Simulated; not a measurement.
# Ge (P6_3/mmc): a series of runs, part 2 of 2

### 3 Relaxation of cell and atoms, PBEsol, target pressure 10 GPa, at which the enthalpy is minimised

The input, input.yaml:

```yaml
crystal:
  lattice:
    - [3.9975858431, 0.0, 0.0]
    - [-1.9987929216, 3.462010894, 0.0]
    - [0.0, 0.0, 6.59937795]
  atoms:
    - { symbol: Ge, position: [0.3333333333, 0.6666666667, 0.93709875] }
    - { symbol: Ge, position: [0.6666666667, 0.3333333333, 0.43709875] }
    - { symbol: Ge, position: [0.3333333333, 0.6666666667, 0.56290125] }
    - { symbol: Ge, position: [0.6666666667, 0.3333333333, 0.06290125] }
hamiltonian:
  xc: pbesol
  pseudopotentials: { kind: paw }
kpoints:
  mp_grid: { grid: [8, 8, 4] }
scf:
  occupations: { method: fermi_dirac, width: 0.05 }
output:
  forces: true
  stress: true
  eigenvalues: true
  write_density: true
  write_potential: true
  elf: true
  volumetric_format: npy
relax:
  f_tol: 0.01
  max_steps: 40
  cell: { stress_tol: 0.05, p_target: 10.0 }
```

Potentials or basis: built-in PAW.

Run with:

```console
dft run input.yaml --threads 2 --pin off --max-ram 5632MiB --backend cpu --events-out ev --progress --plain --runs-dir out
```

The program printed:

```text
Warning: RAYON_NUM_THREADS=2 ignored (pool sized by the plan → 2); use --threads N
Engine: dft, x86_64-unknown-linux-gnu
Pseudopotentials: kind: paw
Pseudopotential: Ge, paw, valence charge 14, recommended cutoff 420 eV (normal), Ge.paw
Functional definition: PBEsol
  exchange = pbesol_x
  correlation = pbesol_c
Crystal: 4 atoms, lattice volume = 91.333 Å³
Basis set: ecut = 420 eV, 1763 PW (Γ), exchange–correlation on 54×54×90 points (8 copies of the dense FFT grid, shifted against one another)
Bands: 34, of which v1, the nominal top of the filled ones, is band 28 counted from 1 (27 counted from 0)
Symmetry: 24 space group operations
Space group: P63/mmc (ITA 194), of the structure as read, at distance tolerance 4.5e-5 Å
k-points: 30 of 256
Non-local potential: Ge, projectors of the file, l = 0: 2, l = 1: 2, l = 2: 3, l = 3: 1
PAW form: soft (Blöchl's): semilocal exchange-correlation on the pseudo side does not see the compensation charge
PAW frozen core: Ge, regenerated for the run's functional, and the local potential with it (the file was generated under x = pbe(κ = 0.804, μ = 0.2195149727645171), c = pbe(β = 0.06672455060314922))
PAW one-centre angular grid: Ge, 590 points (default); XC on 64 Gauss nodes
Initial density: superposition of atomic densities (neutral atoms: chi_scale 0, normalization atom), corrected by the library's trained network
Initial wavefunctions: pseudopotential atomic-orbital guess
Functional: x = pbesol(κ = 0.804, μ = 0.12345679012345678), c = pbesol(β = 0.046)
SCF iter   1: F=—  HF=-17013.919733 eV  |F-HF|=—  |Δ(HF+E_count)|=         —  Δρ=2.26e-3  dr2=5.36e-3  ethr=1.77e-3  ⟨swp⟩=6.0  Hψ=3876  notcnv=0
preconditioner: auto → Kerker (q_TF=auto, 2.515 Å⁻¹)  [metal: Δε(μ)=0.091 eV  Ē_g=22.477 eV  σ=0.050 eV  W_gap=0.42  n_scr=22 (ndim 8)  ℏωp=29.1 eV  f_vac=0.070  D(μ)=0.15/eV (n_scr^D=0)]
SCF iter   2: F=—  HF=-17013.916492 eV  |F-HF|=—  |Δ(HF+E_count)|=   3.24e-3  Δρ=1.63e-3  dr2=2.92e-3  ethr=9.58e-6  ⟨swp⟩=1.9  Hψ=1927  notcnv=0
SCF iter   3: F=—  HF=-17013.916631 eV  |F-HF|=—  |Δ(HF+E_count)|=   1.39e-4  Δρ=9.94e-4  dr2=4.04e-4  ethr=5.22e-6  ⟨swp⟩=2.0  Hψ=1835  notcnv=0
SCF iter   4: F=—  HF=-17013.916132 eV  |F-HF|=—  |Δ(HF+E_count)|=   4.99e-4  Δρ=2.83e-4  dr2=1.31e-4  ethr=7.21e-7  ⟨swp⟩=2.0  Hψ=1835  notcnv=0
SCF iter   5: F=—  HF=-17013.916169 eV  |F-HF|=—  |Δ(HF+E_count)|=   3.75e-5  Δρ=1.95e-4  dr2=2.96e-5  ethr=2.34e-7  ⟨swp⟩=3.0  Hψ=1844  notcnv=0
SCF iter   6: F=—  HF=-17013.916115 eV  |F-HF|=—  |Δ(HF+E_count)|=   5.42e-5  Δρ=3.80e-5  dr2=1.70e-6  ethr=5.29e-8  ⟨swp⟩=3.0  Hψ=1847  notcnv=0
SCF iter   7: F=—  HF=-17013.916116 eV  |F-HF|=—  |Δ(HF+E_count)|=   1.64e-6  Δρ=1.75e-5  dr2=2.07e-7  ethr=3.04e-9  ⟨swp⟩=2.0  Hψ=1840  notcnv=0
SCF iter   8: F=-17013.916116 eV  HF=-17013.916116 eV  |F-HF|=2.69e-8  |Δ(HF+E_count)|=   1.77e-9  Δρ=5.43e-6  dr2=1.74e-8  ethr=1.79e-10  ⟨swp⟩=9.9  Hψ=6682  notcnv=0
SCF 1 converged in 8 iterations: F = -17013.916116 eV  dr2 = 1.74e-8
relax step   1: F+E_penalty+E_count = -17013.91611642 eV  Δ(F+E_penalty+E_count) = +0.000e0 eV  max|allowed force component| = 4.937e-3 eV/Å  Δτ_max = 0.0000 Å  P = -0.028 GPa  Ω = 91.333 Å³  (8 SCF iters, dr2 threshold 1.00e-7 eV, accepted)
[... 40 lines left out ...]
SCF iter   2: F=—  HF=-17013.643107 eV  |F-HF|=—  |Δ(HF+E_count)|=   2.74e-5  Δρ=6.71e-5  dr2=1.55e-6  ethr=1.97e-9  ⟨swp⟩=2.0  Hψ=1861  notcnv=0
SCF iter   3: F=—  HF=-17013.643108 eV  |F-HF|=—  |Δ(HF+E_count)|=   4.25e-7  Δρ=2.34e-5  dr2=2.26e-7  ethr=1.97e-9  ⟨swp⟩=2.0  Hψ=1862  notcnv=0
SCF iter   4: F=—  HF=-17013.643107 eV  |F-HF|=—  |Δ(HF+E_count)|=   1.26e-7  Δρ=4.12e-6  dr2=1.25e-8  ethr=4.04e-10  ⟨swp⟩=2.2  Hψ=1867  notcnv=0
SCF iter   5: F=—  HF=-17013.643107 eV  |F-HF|=—  |Δ(HF+E_count)|=   1.45e-8  Δρ=1.03e-6  dr2=1.46e-9  ethr=2.24e-11  ⟨swp⟩=2.0  Hψ=1857  notcnv=0
SCF iter   6: F=—  HF=-17013.643107 eV  |F-HF|=—  |Δ(HF+E_count)|=   1.15e-9  Δρ=3.38e-7  dr2=1.92e-10  ethr=2.60e-12  ⟨swp⟩=2.0  Hψ=1245  notcnv=0
SCF iter   7: F=-17013.643107 eV  HF=-17013.643107 eV  |F-HF|=0.00e0  |Δ(HF+E_count)|=  8.73e-11  Δρ=6.63e-8  dr2=4.97e-12  ethr=1.00e-12  ⟨swp⟩=5.6  Hψ=3963  notcnv=0
SCF 5 converged in 7 iterations: F = -17013.643107 eV  dr2 = 4.97e-12
relax step   5: F+E_penalty+E_count = -17013.64310744 eV  Δ(F+E_penalty+E_count) = +1.718e-3 eV  max|allowed force component| = 4.077e-4 eV/Å  Δτ_max = 0.0000 Å  P = +9.995 GPa  Ω = 81.486 Å³  stress off target by 1.30e-2 GPa  SCF on the basis re-selected at this cell (its energy is not comparable with the rows above)  (7 SCF iters)
basis re-selected at this cell: Δ(F+E_penalty+E_count) = +1.718e-3 eV, ΔP = +0.008 GPa vs the last step (what re-selecting the basis moved, of the pressure what is left beyond the Pulay correction that the steps carried, after the strain that the cell walked since its last selection, with what the two solves' SCF thresholds leave and, on support functions, any second-order correction that the steps lacked; it is no measure of the basis error at this ecutwfc). This SCF's stress stands 1.30e-2 GPa from its target on what of the cell is left free (relax.cell.stress_tol is 5.00e-2 GPa) and its largest allowed force component is 4.08e-4 eV/Å (relax.f_tol is 1.00e-2 eV/Å): within both
SCF converged after 7 iterations
Free energy (F): -17013.643107 eV
Harris-Foulkes:  -17013.643107 eV  (|F-HF|=0.00e0)
Internal energy: -17013.641436 eV  (E = F + TS)
E sigma→0 (E₀):  -17013.642272 eV
Entropy (-TS):   -0.001672 eV (-0.418 meV/atom)
Fermi energy:    10.152298 eV
--- Per-component energies (eV) ---
  E_band       = -534.426393
  E_kinetic    = 453.067975
  E_local      = -9595.706815  (includes V_loc(G=0)·N_el)
  E_nonlocal   = 1684.240201
  E_hartree    = 4222.280482
  E_xc         = -303.269298
  E_vxc        = -263.409643  (∫ρ·V_xc dr)
  E_paw        = -7918.603295  (= ΣΔE_a)
  E_vpaw       = -1257.180366  (= ΣTr[D̂ρ^β])
  E_aug_tail   = 0.001480  (compensation charges beyond the density's cutoff)
  E_ewald      = -5559.323911
  E_core_change = 3.671745  (= ΣΔE_core)
  E_smearing   = -0.001672  (= −TS)
  E_closure    = -0.000000  (closes the sum)
  Σ components = -17013.643107   (vs F -17013.643107, Δ=0.00e0)
--- Forces (eV/Å), atoms counted from 1 ---
  atom   1  Ge     0.00000000    -0.00000000    -0.00040775
  atom   2  Ge    -0.00000000     0.00000000    -0.00040775
  atom   3  Ge     0.00000000    -0.00000000     0.00040775
  atom   4  Ge    -0.00000000     0.00000000     0.00040775
  max |Σ_I F_I| component: 7.40e-17 eV/Å
--- Stress (GPa, compression-positive) ---
        9.987048       0.000000       0.000000
        0.000000       9.987048       0.000000
        0.000000       0.000000      10.010075
  P = ⅓ Tr σ = 9.9947 GPa (99.947 kbar)
--- Band table (eV; the first three rows and the last of 30) ---
  k-point 0: bands = ["-15.1308", "-15.1308", "-15.0810", "-15.0778", "-15.0778", "-15.0669", "-15.0485", "-15.0485", "-14.9760", "-14.9760", "-14.8066", "-14.8066", "-14.7923", "-14.7734", "-14.7686", "-14.7686", "-14.7353", "-14.7353", "-14.7003", "-14.7003", "-3.7470", "-1.4001", "1.7233", "8.3006", "8.3006", "9.7684", "10.1430", "10.1430", "10.1621", "11.0042", "12.1928", "12.1928", "12.8348", "14.7350"]
  k-point 1: bands = ["-15.1249", "-15.1249", "-15.0901", "-15.0901", "-15.0779", "-15.0678", "-15.0349", "-15.0349", "-14.9866", "-14.9866", "-14.7992", "-14.7992", "-14.7907", "-14.7772", "-14.7723", "-14.7723", "-14.7305", "-14.7305", "-14.7054", "-14.7054", "-3.5381", "-2.0233", "2.7713", "7.5149", "8.4863", "8.4863", "9.7163", "9.7163", "10.3772", "11.8779", "12.6020", "12.6020", "13.6036", "14.2696"]
  k-point 2: bands = ["-15.1096", "-15.1096", "-15.1096", "-15.1096", "-15.0717", "-15.0717", "-15.0103", "-15.0103", "-15.0103", "-15.0103", "-14.7850", "-14.7850", "-14.7841", "-14.7841", "-14.7841", "-14.7841", "-14.7180", "-14.7180", "-14.7180", "-14.7180", "-2.9290", "-2.9290", "4.9262", "4.9262", "9.0075", "9.0075", "9.0075", "9.0075", "11.0060", "11.0060", "13.4011", "13.4011", "13.4011", "13.4011"]
  k-point 29: bands = ["-15.1474", "-15.1474", "-15.1204", "-15.1204", "-15.0368", "-15.0368", "-14.9534", "-14.9534", "-14.9315", "-14.9315", "-14.8734", "-14.8734", "-14.8375", "-14.8375", "-14.8026", "-14.8026", "-14.7053", "-14.7053", "-14.6734", "-14.6734", "-0.3547", "-0.3547", "1.4497", "1.4497", "5.2366", "5.2366", "7.6169", "7.6169", "11.3082", "11.3082", "14.1341", "14.1341", "14.9794", "14.9794"]
--- Relaxed structure (4 steps of the walk, 4 accepted, 1 SCFs on fresh bases) ---
  F+E_penalty+E_count = -17013.64310744 eV   max|allowed force component| = 4.077e-4 eV/Å   (the final SCF, on the basis selected at the relaxed cell)
  cell:  # Å, volume = 81.4858 Å³
    - [3.847806601589767, 2.7785910934350142e-11, 0.0]
    - [-1.923903300818947, 3.332298265812314, 0.0]
    - [0.0, 0.0, 6.355137781017912]
  atoms:
    - { symbol: Ge, position: [0.33333333333333337, 0.6666666666666666, 0.9367737148070322] }
    - { symbol: Ge, position: [0.6666666666666667, 0.3333333333333333, 0.43677371480703187] }
    - { symbol: Ge, position: [0.33333333333333337, 0.6666666666666666, 0.5632262851929684] }
    - { symbol: Ge, position: [0.6666666666666667, 0.3333333333333333, 0.0632262851929682] }
```

Run time: 18 s. Hardware: 2 threads of Intel Xeon Platinum 8175M at 2.50GHz (Skylake/Cascade Lake), shared host; peak memory 0.45 GiB.

What came out:

```yaml
Free_energy: -17013.6431 eV
Relaxed_volume: 20.37 Å³/atom
Relaxed_cell: a = 3.848 Å, b = 3.848 Å, c = 6.355 Å, α = 90.00°, β = 90.00°, γ = 120.00°
Space_group_after_relaxing_to_0.05_Å: P6_3/mmc (No. 194)
Energy_change_on_relaxing_the_enthalpy_is_what_falls: +68.3 meV/atom
Ionic_steps: 5
Pressure_after_relaxing: 10.0 GPa
Band_gap_on_the_k_mesh: 0.02 eV, direct
```

Step by step:
```csv
step,energy change (eV),largest force (eV/Å),volume (Å³)
1,0.0000,0.0049,91.33
2,0.3558,0.0197,80.24
3,0.2569,0.0034,81.72
4,0.2713,0.0004,81.49
5,0.2730,0.0004,81.49
```

Final structure:
```yaml
crystal:
  lattice:
    - [3.84781, 0.00000, 0.00000]
    - [-1.92390, 3.33230, 0.00000]
    - [0.00000, 0.00000, 6.35514]
  atoms:
    - { symbol: Ge, position: [0.33333, 0.66667, 0.93677] }
    - { symbol: Ge, position: [0.66667, 0.33333, 0.43677] }
    - { symbol: Ge, position: [0.33333, 0.66667, 0.56323] }
    - { symbol: Ge, position: [0.66667, 0.33333, 0.06323] }
```

Levels at points of the mesh, in eV from the valence-band top:
```csv
k point,band 25,band 26,band 27,band 28,band 29,band 30,band 31,band 32
"(0.00, 0.00, 0.00)",-1.84,-0.37,0.00,0.00,0.02,0.86,2.05,2.05
"(0.00, 0.00, -0.50)",-1.14,-1.14,-1.14,-1.14,0.86,0.86,3.26,3.26
"(0.00, -0.50, 0.00)",-5.40,-3.66,-3.47,-1.79,0.16,1.78,3.29,3.52
"(0.00, -0.50, -0.50)",-3.03,-3.03,-2.91,-2.91,0.36,0.36,1.78,1.78
```

Caveat: the plane-wave basis is chosen anew once the cell has moved, so the energies of steps on either side of that aren't comparable; the PAW data sets come from PBE, with cores solved anew for the run's functional, which leaves a small shift of forces and pressure.

### 4 Relaxation of cell and atoms, PBEsol, target pressure 20 GPa, at which the enthalpy is minimised

Edit input.yaml of step 3 so:

```diff
@@ -28,2 +28,2 @@
   max_steps: 40
-  cell: { stress_tol: 0.05, p_target: 10.0 }
+  cell: { stress_tol: 0.05, p_target: 20.0 }
```

Run with:

```console
dft run input.yaml --threads 2 --pin off --max-ram 5632MiB --backend cpu --events-out ev --progress --plain --runs-dir out
```

Wall time 33 s (2 threads of Intel Xeon Platinum 8175M at 2.50GHz (Skylake/Cascade Lake), shared host); peak memory 0.46 GiB.

The run converged. Its results:

- Free energy: -17013.0935 eV
- Relaxed volume: 18.87 Å³/atom
- Relaxed cell: a = 3.747 Å, b = 3.747 Å, c = 6.207 Å, α = 90.00°, β = 90.00°, γ = 120.00°
- Space group after relaxing (to 0.05 Å): P6_3/mmc (No. 194)
- Energy change on relaxing (the enthalpy is what falls): +205.7 meV/atom
- Ionic steps: 8
- Pressure after relaxing: 20.0 GPa
- Band gap on the k mesh: none (metal or under the smearing width)

The path:
```tsv
step	energy change (eV)	largest force (eV/Å)	volume (Å³)
1	0.0000	0.0049	91.33
2	0.4746	0.0083	78.76
3	0.9565	0.0128	74.44
4	0.8261	0.1636	75.47
5	0.8173	0.0208	75.51
6	0.8200	0.0122	75.48
7	0.8197	0.0001	75.49
8	0.8227	0.0000	75.49
```

Final structure:
```yaml
crystal:
  lattice:
    - [3.74727, 0.00000, 0.00000]
    - [-1.87364, 3.24523, 0.00000]
    - [0.00000, 0.00000, 6.20737]
  atoms:
    - { symbol: Ge, position: [0.33333, 0.66667, 0.93629] }
    - { symbol: Ge, position: [0.66667, 0.33333, 0.43629] }
    - { symbol: Ge, position: [0.33333, 0.66667, 0.56371] }
    - { symbol: Ge, position: [0.66667, 0.33333, 0.06371] }
```

Levels at points of the mesh, in eV from the Fermi level:
| k point | band 25 | band 26 | band 27 | band 28 | band 29 | band 30 | band 31 | band 32 |
| --- | --- | --- | --- | --- | --- | --- | --- | --- |
| (0.00, 0.00, 0.00) | -1.98 | -0.45 | 0.04 | 0.04 | 0.29 | 1.53 | 2.02 | 2.02 |
| (0.00, 0.00, -0.50) | -1.21 | -1.21 | -1.21 | -1.21 | 1.16 | 1.16 | 3.30 | 3.30 |
| (0.00, -0.50, 0.00) | -5.87 | -3.97 | -3.84 | -1.93 | 0.05 | 2.00 | 3.21 | 3.50 |
| (0.00, -0.50, -0.50) | -3.29 | -3.29 | -3.16 | -3.16 | 0.37 | 0.37 | 1.67 | 1.67 |

Caveat: the volume moved by over 15 %; the plane-wave basis is chosen anew once the cell has moved, so the energies of steps on either side of that aren't comparable; the PAW data sets come from PBE, with cores solved anew for the run's functional, which leaves a small shift of forces and pressure.

### 5 Relaxation of cell and atoms, PBEsol, target pressure 30 GPa, at which the enthalpy is minimised

Edit input.yaml of step 4 so:

```diff
@@ -28,2 +28,2 @@
   max_steps: 40
-  cell: { stress_tol: 0.05, p_target: 20.0 }
+  cell: { stress_tol: 0.05, p_target: 30.0 }
```

Potentials or basis: built-in PAW.

Run with:

```console
dft run input.yaml --threads 2 --pin off --max-ram 5632MiB --backend cpu --events-out ev --progress --plain --runs-dir out
```

The program printed:

```text
Warning: RAYON_NUM_THREADS=2 ignored (pool sized by the plan → 2); use --threads N
[... 4 set-up lines as earlier in the session ...]
[... 134 lines left out ...]
  k-point 1: bands = ["-13.3560", "-13.3560", "-13.3055", "-13.3055", "-13.2872", "-13.2817", "-13.2327", "-13.2327", "-13.1634", "-13.1634", "-12.8948", "-12.8948", "-12.8878", "-12.8763", "-12.8633", "-12.8633", "-12.7971", "-12.7971", "-12.7650", "-12.7650", "-2.6160", "-0.8814", "4.1914", "9.5373", "10.4470", "10.4470", "11.8727", "11.8727", "13.0538", "14.7115", "14.7747", "14.7747", "16.5703", "16.6174"]
  k-point 2: bands = ["-13.3337", "-13.3337", "-13.3337", "-13.3337", "-13.2825", "-13.2825", "-13.1976", "-13.1976", "-13.1976", "-13.1976", "-12.8839", "-12.8839", "-12.8754", "-12.8754", "-12.8754", "-12.8754", "-12.7822", "-12.7822", "-12.7822", "-12.7822", "-1.9273", "-1.9273", "6.6398", "6.6398", "11.0457", "11.0457", "11.0457", "11.0457", "13.7141", "13.7141", "15.6480", "15.6480", "15.6480", "15.6480"]
  k-point 29: bands = ["-13.3815", "-13.3815", "-13.3449", "-13.3449", "-13.2351", "-13.2351", "-13.1173", "-13.1173", "-13.0856", "-13.0856", "-13.0043", "-13.0043", "-12.9497", "-12.9497", "-12.9035", "-12.9035", "-12.7685", "-12.7685", "-12.7249", "-12.7249", "1.0834", "1.0834", "2.9549", "2.9549", "6.5881", "6.5881", "9.3600", "9.3600", "13.5607", "13.5607", "16.1828", "16.1828", "17.4944", "17.4944"]
--- Relaxed structure (6 steps of the walk, 6 accepted, 1 SCFs on fresh bases) ---
  F+E_penalty+E_count = -17012.42609949 eV   max|allowed force component| = 2.159e-3 eV/Å   (the final SCF, on the basis selected at the relaxed cell)
  cell:  # Å, volume = 71.1695 Å³
    - [3.6713922570502686, 2.6511983410710256e-11, 0.0]
    - [-1.8356961285480944, 3.1795189618497646, 0.0]
    - [0.0, 0.0, 6.0967968909311265]
  atoms:
    - { symbol: Ge, position: [0.3333333333333333, 0.6666666666666665, 0.9358517545470252] }
    - { symbol: Ge, position: [0.6666666666666665, 0.3333333333333333, 0.43585175454702507] }
    - { symbol: Ge, position: [0.3333333333333333, 0.6666666666666665, 0.5641482454529749] }
    - { symbol: Ge, position: [0.6666666666666665, 0.3333333333333333, 0.0641482454529749] }
```

rho_z.tsv:

```text
# z_ang	rho[e/angstrom^3]
# format = dft-planar-average/11
# lattice	3.671392257	0.000000000	0.000000000
# lattice	-1.835696129	3.179518962	0.000000000
# lattice	0.000000000	0.000000000	6.096796891
# sites	4
# site	32	-0.000000000	2.119679308	5.705698067
# site	32	1.835696129	1.059839654	2.657299622
# site	32	-0.000000000	2.119679308	3.439497269
# site	32	1.835696129	1.059839654	0.391098823
0.000000	1.033257e0
0.135484	1.224817e0
0.270969	1.615603e0
0.406453	1.753364e0
0.541938	1.408711e0
0.677422	8.743662e-1
[... 37 lines left out ...]
5.825828	1.615603e0
5.961313	1.224817e0
```

v_z.tsv:

```text
# z_ang	v_es[eV]	v_tot[eV]
# format = dft-planar-average/11
# xc	pbesol
# density_cutoff_ev	1680
# datasets	Ge=:simpson_from_first_knot:soft:shift=-1170623
# lattice	3.671392257	0.000000000	0.000000000
# lattice	-1.835696129	3.179518962	0.000000000
# lattice	0.000000000	0.000000000	6.096796891
# sites	4
# site	32	-0.000000000	2.119679308	5.705698067
# site	32	1.835696129	1.059839654	2.657299622
# site	32	-0.000000000	2.119679308	3.439497269
# site	32	1.835696129	1.059839654	0.391098823
0.000000	-7.737649e-1	-1.365219e1
0.135484	-5.287708e-1	-1.330780e1
0.270969	2.411505e-1	-1.228150e1
0.406453	1.494254e0	-1.065529e1
0.541938	2.967633e0	-8.677468e0
0.677422	4.459862e0	-6.558632e0
[... 37 lines left out ...]
5.825828	2.411505e-1	-1.228150e1
5.961313	-5.287708e-1	-1.330780e1
```

Run time: 26 s. Hardware: 2 threads of Intel Xeon Platinum 8175M at 2.50GHz (Skylake/Cascade Lake), shared host; peak memory 0.46 GiB.

Results:

```yaml
Free_energy: -17012.4261 eV
Relaxed_volume: 17.79 Å³/atom
Relaxed_cell: a = 3.671 Å, b = 3.671 Å, c = 6.097 Å, α = 90.00°, β = 90.00°, γ = 120.00°
Space_group_after_relaxing_to_0.05_Å: P6_3/mmc (No. 194)
Energy_change_on_relaxing_the_enthalpy_is_what_falls: +372.5 meV/atom
Ionic_steps: 7
Pressure_after_relaxing: 30.0 GPa
Band_gap_on_the_k_mesh: none (metal or under the smearing width)
```

Forces in eV/Å, atoms in the order of the input:
```
Ge   0.000  0.000  0.002
Ge   0.000  0.000  0.002
Ge   0.000  0.000 -0.002
Ge   0.000  0.000 -0.002
```

The path:
| step | energy change (eV) | largest force (eV/Å) | volume (Å³) |
| --- | --- | --- | --- |
| 1 | 0.0000 | 0.0049 | 91.33 |
| 2 | 0.4745 | 0.0046 | 78.76 |
| 3 | 2.1231 | 0.0519 | 68.19 |
| 4 | 1.4684 | 0.0341 | 71.27 |
| 5 | 1.4849 | 0.0017 | 71.18 |
| 6 | 1.4862 | 0.0022 | 71.17 |
| 7 | 1.4900 | 0.0022 | 71.17 |

Final structure:
```xyz
4
Lattice="3.6714 0.0000 0.0000 -1.8357 3.1795 0.0000 0.0000 0.0000 6.0968" Properties=species:S:1:pos:R:3 pbc="T T T"
Ge    0.0000    2.1197    5.7057
Ge    1.8357    1.0598    2.6573
Ge    0.0000    2.1197    3.4395
Ge    1.8357    1.0598    0.3911
```

Caveat: the volume moved by over 15 %; the plane-wave basis is chosen anew once the cell has moved, so the energies of steps on either side of that aren't comparable; the PAW data sets come from PBE, with cores solved anew for the run's functional, which leaves a small shift of forces and pressure.

### 6 The runs side by side

```csv
cell,target pressure (GPa),gap on the mesh (eV),pressure (GPa)
relaxed to 5 GPa,5,none,5.0
relaxed to 10 GPa,10,0.02,10.0
relaxed to 20 GPa,20,none,20.0
relaxed to 30 GPa,30,none,30.0
```

Alike in all rows: task relaxation of cell and atoms; level PBEsol; potentials or basis built-in PAW; no spin polarisation; k mesh 8 × 8 × 4; cutoff (eV) 420; smearing fermi-dirac 0.05 eV.

Caveats: the plane-wave basis is chosen anew once the cell has moved, so the energies of steps on either side of that aren't comparable; the PAW data sets come from PBE, with cores solved anew for the run's functional, which leaves a small shift of forces and pressure; the volume moved by over 15 % (some runs).

Absolute energies hang on the potentials; compare differences alone.
